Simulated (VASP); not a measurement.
Input of a VASP 6.6.1 run:

The input INCAR:

```
ALGO = Normal
AMIX = 0.2
AMIX_MAG = 0.8
BMIX = 1E-4
BMIX_MAG = 1E-4
EDIFF = 1E-6
EDIFFG = -0.01
ENCUT = 600
GGA = PE
IBRION = 2
ISIF = 3
ISMEAR = 1
ISPIN = 2
LASPH = True
LCHARG = False
LMAXMIX = 6
LORBIT = 11
LREAL = False
LWAVE = False
MAGMOM = 7 0
NELM = 150
NSW = 90
PREC = Accurate
SIGMA = 0.1
```

The input KPOINTS:

```
k-points
0
Gamma
  12 12 12
```

File POSCAR:

```
EuO
1.0
    0.0000000000      2.5719500000      2.5719500000
    2.5719500000      0.0000000000      2.5719500000
    2.5719500000      2.5719500000      0.0000000000
Eu O
1 1
Direct
    0.0000000000      0.0000000000      0.0000000000
    0.5000000000      0.5000000000      0.5000000000
```

Potentials or basis: VASP PAW PBE potentials, release 64 (Eu, O).

Run with:

```bash
$ cat potpaw_PBE.64/Eu/POTCAR potpaw_PBE.64/O/POTCAR > POTCAR
$ mpirun -np 1 vasp_std > vasp.out
```

Question: Estimate the site moments.

Answer: Eu +6.58; O -0.10 μB.

Question: Predict the relaxed volume.

Answer: 16.17 Å³/atom.

Question: What does it give for the relaxed cell?

Answer: a = 3.576 Å, b = 3.576 Å, c = 3.576 Å, α = 60.00°, β = 60.00°, γ = 60.00°.

Final structure:
```
Eu O
1.0
     0.00000    2.52858    2.52858
     2.52858    0.00000    2.52858
     2.52858    2.52858    0.00000
Eu O
1 1
Direct
  0.00000 0.00000 0.00000
  0.50000 0.50000 0.50000
```

Caveat: a cell with one magnetic atom can't hold antiferromagnetic order, which such compounds often take; without U or exact exchange the f levels are misplaced, which can close gaps and shift moments and volumes. The state reached can hang on the start; a lower one may exist.

The PBE cell relaxation behind this (2 atoms in its input) took 9.1 min (wall time) on one MPI rank of Intel Xeon 6975P-C (Granite Rapids). The host was shared with other jobs.
